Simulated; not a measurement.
Wanted: the native input for a run.

```
Task                : single point
Functional          : PBE
Potentials or basis : built-in PAW
Cutoff              : 420 eV (not typed: the program's choice for these potentials)
k mesh              : 7 × 7 × 7
Occupations         : fermi-dirac, width 0.05 eV
Spin                : no spin polarisation
```

The system is HfIr3.

```xyz
4
Lattice="3.9260 0.0000 0.0000 0.0000 3.9260 0.0000 0.0000 0.0000 3.9260" Properties=species:S:1:pos:R:3 pbc="T T T"
Ir    1.9736    1.9769   -0.0312
Ir    1.9814   -0.0309    1.9268
Ir    0.0291    1.9827    1.9737
Hf   -0.0530   -0.0746    0.0034
```

The cell isn't the ideal one: atoms moved at random, drawn with an rms of 0.05 Å.

One way to write it, as run:

input.yaml

```yaml
crystal:
  lattice:
    - [3.926, 0.0, 0.0]
    - [0.0, 3.926, 0.0]
    - [0.0, 0.0, 3.926]
  atoms:
    - { symbol: Ir, position: [0.502707, 0.503548, -0.00794] }
    - { symbol: Ir, position: [0.504689, -0.007869, 0.490772] }
    - { symbol: Ir, position: [0.007415, 0.505021, 0.502729] }
    - { symbol: Hf, position: [-0.013507, -0.019005, 0.000859] }
hamiltonian:
  xc: pbe
  pseudopotentials: { kind: paw }
kpoints:
  mp_grid: { grid: [7, 7, 7] }
scf:
  occupations: { method: fermi_dirac, width: 0.05 }
output:
  forces: true
  stress: true
  eigenvalues: true
  write_density: true
  write_potential: true
  elf: true
  volumetric_format: npy
```

Potentials or basis: built-in PAW.

Launch:

```sh
$ dft run input.yaml --threads 2 --pin off --max-ram 5120MiB --backend cpu --events-out ev --progress --plain --runs-dir out
```

Results of the run:

* Pressure: 10.8 GPa
* Largest force: 1.511 eV/Å
* Band gap on the k mesh: none (metal or under the smearing width)

It took 33 s on 2 threads of Arm Neoverse V1, on a shared host, peak memory 0.59 GiB.
